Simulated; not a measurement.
# HfS2 (P-3m1): notebook

One crystal, HfS2, is run at these levels: revPBE, PBE; tasks: band structure, single point, equation of state.

All numbers are computed with an electronic-structure code; they aren't measurements. Logs are shortened: lines on timing, memory, paths and dates and some standing lists are left out, and cuts for length are marked.

**What was measured.**

“Stress-Tuned Optical Transitions in Layered 1T-MX2 (M= Hf, Zr, Sn; X= S, Se) Crystals”, 2022, arxiv:2210.12074 quotes, for a bulk crystal of HfS2: band gap 1.96 eV (indirect).

The results are compared with them further down.

## (1) The crystal as given

The structure is trigonal, space group P-3m1 (No. 164). The conventional cell has a = 3.640 Å, b = 3.640 Å, c = 6.056 Å, α = 90.00°, β = 90.00°, γ = 120.00°. Around Hf (site symmetry -3m) lie 6 S at 2.54 Å. Around S (site symmetry 3m) lie 3 Hf at 2.54 Å.

The cell is a database's computed one.

## (2) Band structure, revPBE

File input.yaml:

```yaml
crystal:
  lattice:
    - [3.63966418, 0.0, 0.0]
    - [-1.81983209, 3.1520416411, 0.0]
    - [0.0, 0.0, 6.05556247]
  atoms:
    - { symbol: Hf, position: [0.0, 0.0, 0.0] }
    - { symbol: S, position: [0.3333333333, 0.6666666667, 0.23604795] }
    - { symbol: S, position: [0.6666666667, 0.3333333333, 0.76395205] }
hamiltonian:
  xc: revpbe
  pseudopotentials: { kind: paw }
kpoints:
  mp_grid: { grid: [8, 8, 5] }
  band_path:
    path:
      - [[0.0, 0.0, 0.0], [0.5, 0.0, 0.0], [0.3333333333, 0.3333333333, 0.0], [0.0, 0.0, 0.0], [0.0, 0.0, 0.5], [0.5, 0.0, 0.5], [0.3333333333, 0.3333333333, 0.5], [0.0, 0.0, 0.5]]
      - [[0.5, 0.0, 0.5], [0.5, 0.0, 0.0]]
      - [[0.3333333333, 0.3333333333, 0.0], [0.3333333333, 0.3333333333, 0.5]]
    npoints: 14
scf:
  occupations: { method: fermi_dirac, width: 0.05 }
  n_extra_bands: 7
output:
  forces: true
  stress: true
  eigenvalues: true
  fatbands: false
```

Potentials or basis: built-in PAW.

Run with:

```bash
> dft run input.yaml --threads 2 --pin off --max-ram 5120MiB --backend cpu --events-out ev --progress --plain --runs-dir out
```

Standard output:

```text
Warning: RAYON_NUM_THREADS=2 ignored (pool sized by the plan → 2); use --threads N
scf.n_extra_bands = 7 over 19 filled bands (N_el = 38.0): the run solves 26 bands
Engine: dft, aarch64-unknown-linux-gnu
Pseudopotentials: kind: paw
Pseudopotential: Hf, paw, valence charge 26, recommended cutoff 420 eV (normal), Hf.paw
Pseudopotential: S, paw, valence charge 6, recommended cutoff 420 eV (normal), S.paw
Functional definition: revPBE
  parameter kappa = 1.245
  parameter beta = 0.06672455060314922
  exchange = pbe_x(kappa = kappa, mu = beta*pi^2/3)
  correlation = pbe_c(beta = beta)
Crystal: 3 atoms, lattice volume = 69.472 Å³
Basis set: ecut = 420 eV, 1317 PW (Γ), exchange–correlation on 50×50×90 points (8 copies of the dense FFT grid, shifted against one another)
Bands: 26, of which v1, the nominal top of the filled ones, is band 19 counted from 1 (18 counted from 0)
Symmetry: 12 space group operations
Space group: P-3m1 (ITA 164), of the structure as read, at distance tolerance 4.1e-5 Å
k-points: 40 of 320
Non-local potential: Hf, projectors of the file, l = 0: 3, l = 1: 2, l = 2: 2, l = 3: 3
Non-local potential: S, projectors of the file, l = 0: 2, l = 1: 2, l = 2: 2
PAW form: soft (Blöchl's): semilocal exchange-correlation on the pseudo side does not see the compensation charge
PAW frozen core: Hf, regenerated for the run's functional, and the local potential with it (the file was generated under x = pbe(κ = 0.804, μ = 0.2195149727645171), c = pbe(β = 0.06672455060314922))
PAW frozen core: S, regenerated for the run's functional, and the local potential with it (the file was generated under x = pbe(κ = 0.804, μ = 0.2195149727645171), c = pbe(β = 0.06672455060314922))
PAW one-centre angular grid: Hf, 590 points (default); XC on 64 Gauss nodes
PAW one-centre angular grid: S, 110 points (default); XC on 64 Gauss nodes
Initial density: superposition of atomic densities (neutral atoms: chi_scale 0, normalization atom), corrected by the library's trained network
Initial wavefunctions: pseudopotential atomic-orbital guess
Functional: x = revpbe(κ = 1.245, μ = 0.2195149727645171), c = pbe(β = 0.06672455060314922)
SCF iter   1: F=—  HF=-17544.001351 eV  |F-HF|=—  |Δ(HF+E_count)|=         —  Δρ=2.19e-3  dr2=2.15e-3  ethr=1.77e-3  ⟨swp⟩=6.0  Hψ=4620  notcnv=0  defer=1
preconditioner: auto → Resta (q_TF=auto, 2.467 Å⁻¹)  ε∞=4.4  [insulator: Δε(μ)=1.261 eV  Ē_g=13.286 eV  σ=0.050 eV  W_gap=1.00  n_scr=22 (ndim 8)  ℏωp=24.4 eV  f_vac=0.109  D(μ)=0.00/eV (n_scr^D=0)  ε∞_Penn≈4.4]
SCF iter   2: F=—  HF=-17544.001078 eV  |F-HF|=—  |Δ(HF+E_count)|=   2.73e-4  Δρ=1.28e-3  dr2=7.75e-4  ethr=5.67e-6  ⟨swp⟩=2.2  Hψ=2052  notcnv=0  defer=18
SCF iter   3: F=—  HF=-17544.001744 eV  |F-HF|=—  |Δ(HF+E_count)|=   6.66e-4  Δρ=3.85e-4  dr2=1.46e-4  ethr=2.04e-6  ⟨swp⟩=2.1  Hψ=1306  notcnv=0  defer=18
SCF iter   4: F=—  HF=-17544.001753 eV  |F-HF|=—  |Δ(HF+E_count)|=   8.75e-6  Δρ=1.53e-4  dr2=2.19e-5  ethr=3.83e-7  ⟨swp⟩=2.0  Hψ=1585  notcnv=0  defer=18
SCF iter   5: F=—  HF=-17544.001746 eV  |F-HF|=—  |Δ(HF+E_count)|=   7.22e-6  Δρ=5.07e-5  dr2=3.56e-6  ethr=5.77e-8  ⟨swp⟩=2.0  Hψ=1556  notcnv=0  defer=18
SCF iter   6: F=—  HF=-17544.001747 eV  |F-HF|=—  |Δ(HF+E_count)|=   1.50e-6  Δρ=2.98e-5  dr2=2.38e-6  ethr=9.36e-9  ⟨swp⟩=2.0  Hψ=1724  notcnv=0  defer=18
SCF iter   7: F=-17544.001748 eV  HF=-17544.001748 eV  |F-HF|=7.78e-8  |Δ(HF+E_count)|=   2.93e-7  Δρ=6.71e-6  dr2=6.42e-8  ethr=2.63e-10  ⟨swp⟩=7.6  Hψ=4994  notcnv=0
SCF 1 converged in 7 iterations: F = -17544.001748 eV  dr2 = 6.42e-8
NSCF: frozen V_eff on 129 k-points
SCF converged after 7 iterations
Free energy (F): -17544.001748 eV
Harris-Foulkes:  -17544.001748 eV  (|F-HF|=7.78e-8)
Internal energy: -17544.001747 eV  (E = F + TS)
E sigma→0 (E₀):  -17544.001747 eV
Entropy (-TS):   -0.000000 eV (-0.000 meV/atom)
Fermi energy:    9.112325 eV
--- Per-component energies (eV) ---
  E_band       = -227.431867
  E_kinetic    = 634.702684
  E_local      = -8466.856865  (includes V_loc(G=0)·N_el)
  E_nonlocal   = -1188.652142
  E_hartree    = 3908.844865
  E_xc         = -494.932078
  E_vxc        = -440.823383  (∫ρ·V_xc dr)
  E_paw        = -8140.616582  (= ΣΔE_a)
  E_vpaw       = 1416.525273  (= ΣTr[D̂ρ^β])
  E_aug_tail   = 0.000002  (compensation charges beyond the density's cutoff)
  E_ewald      = -3796.304433
  E_core_change = -0.187197  (= ΣΔE_core)
  E_smearing   = -0.000000  (= −TS)
  E_closure    = -0.000000  (closes the sum)
  Σ components = -17544.001748   (vs F -17544.001748, Δ=0.00e0)
--- Forces (eV/Å), atoms counted from 1 ---
  atom   1  Hf     0.00000000     0.00000000     0.00000000
  atom   2  S      0.00000000    -0.00000000     0.29133334
  atom   3  S     -0.00000000     0.00000000    -0.29133334
  max |Σ_I F_I| component: 9.25e-18 eV/Å
--- Stress (GPa, compression-positive) ---
        3.331108       0.000000       0.000000
        0.000000       3.331108       0.000000
        0.000000       0.000000       4.117460
  P = ⅓ Tr σ = 3.5932 GPa (35.932 kbar)
--- Band table (eV; the first three rows and the last of 40) ---
  k-point 0: bands = ["-53.4818", "-22.1625", "-22.0457", "-22.0457", "-4.5062", "-3.5911", "-3.4243", "-3.4050", "-3.4050", "-3.3978", "-3.3978", "-3.3826", "-2.6711", "3.9760", "5.7318", "5.7318", "8.4300", "8.4503", "8.4503", "10.5566", "10.5566", "11.2514", "14.0850", "14.0850", "14.1772", "14.4425"]
  k-point 1: bands = ["-53.4818", "-22.1625", "-22.0457", "-22.0457", "-4.4583", "-3.6047", "-3.4243", "-3.4050", "-3.4050", "-3.3978", "-3.3978", "-3.3826", "-2.7463", "4.2191", "5.7405", "5.7405", "7.9326", "8.4198", "8.4198", "10.5467", "10.5467", "11.3787", "14.1859", "14.1859", "14.4750", "14.7253"]
  k-point 2: bands = ["-53.4818", "-22.1626", "-22.0457", "-22.0457", "-4.3683", "-3.6368", "-3.4243", "-3.4050", "-3.4050", "-3.3978", "-3.3978", "-3.3827", "-2.8679", "4.7308", "5.7548", "5.7548", "7.1107", "8.3712", "8.3712", "10.5304", "10.5304", "11.4906", "14.3604", "14.3604", "14.7050", "15.6986"]
  k-point 39: bands = ["-53.4749", "-22.1999", "-22.1484", "-22.1213", "-3.5167", "-3.4826", "-3.4136", "-3.4081", "-3.4072", "-3.4033", "-3.3881", "-2.9823", "-2.7769", "4.3701", "4.9669", "5.4258", "6.3363", "6.6440", "6.9759", "11.0474", "12.0442", "12.2716", "14.2497", "15.1987", "16.3732", "16.8035"]
```

It took 4.3 s on 2 threads of Arm Neoverse V1, shared host; peak memory 0.38 GiB.

What came out:

```
Free energy             : -17544.0017 eV
Pressure                : 3.6 GPa
Largest force           : 0.291 eV/Å
Band gap on the k mesh  : 1.26 eV, indirect (least direct gap 1.97 eV)
Band gap along the path : 1.23 eV, indirect (least direct gap 2.03 eV)
```

Forces on the atoms (eV/Å):
```
Hf   0.000  0.000  0.000
S    0.000  0.000  0.291
S    0.000  0.000 -0.291
```

Stress tensor (GPa, compression positive):
```
3.33 0.00 0.00
0.00 3.33 0.00
0.00 0.00 4.12
```

Levels at the corners of the path, in eV from the valence-band top:
```tsv
point	band 15	band 16	band 17	band 18	band 19	band 20	band 21	band 22	band 23	band 24
Γ	-2.76	-2.76	-0.06	-0.04	-0.04	2.07	2.07	2.76	5.60	5.60
M	-2.84	-2.44	-2.37	-1.72	-1.23	1.37	4.12	4.13	6.46	6.48
K	-3.44	-3.44	-2.02	-2.02	-1.62	2.68	3.79	3.79	5.79	5.79
Γ	-2.76	-2.76	-0.06	-0.04	-0.04	2.07	2.07	2.76	5.60	5.60
A	-2.73	-2.73	-1.54	-0.13	-0.13	2.04	2.04	3.01	5.90	5.90
L	-3.29	-2.55	-2.27	-1.06	-0.91	1.23	4.10	4.17	5.96	6.07
H	-3.58	-3.58	-2.01	-1.76	-1.76	2.84	3.51	3.51	6.26	6.26
A	-2.73	-2.73	-1.54	-0.13	-0.13	2.04	2.04	3.01	5.90	5.90
L	-3.29	-2.55	-2.27	-1.06	-0.91	1.23	4.10	4.17	5.96	6.07
M	-2.84	-2.44	-2.37	-1.72	-1.23	1.37	4.12	4.13	6.46	6.48
K	-3.44	-3.44	-2.02	-2.02	-1.62	2.68	3.79	3.79	5.79	5.79
H	-3.58	-3.58	-2.01	-1.76	-1.76	2.84	3.51	3.51	6.26	6.26
```

Caveat: spin-orbit coupling is left out, which moves the levels of the heavy elements; this functional lacks dispersion, which binds the layers, so the pressure and a relaxed spacing across them are unreliable; the PAW data sets come from PBE, with cores solved anew for the run's functional, which leaves a small shift of forces and pressure.

(Continued in part 2 of 2.)
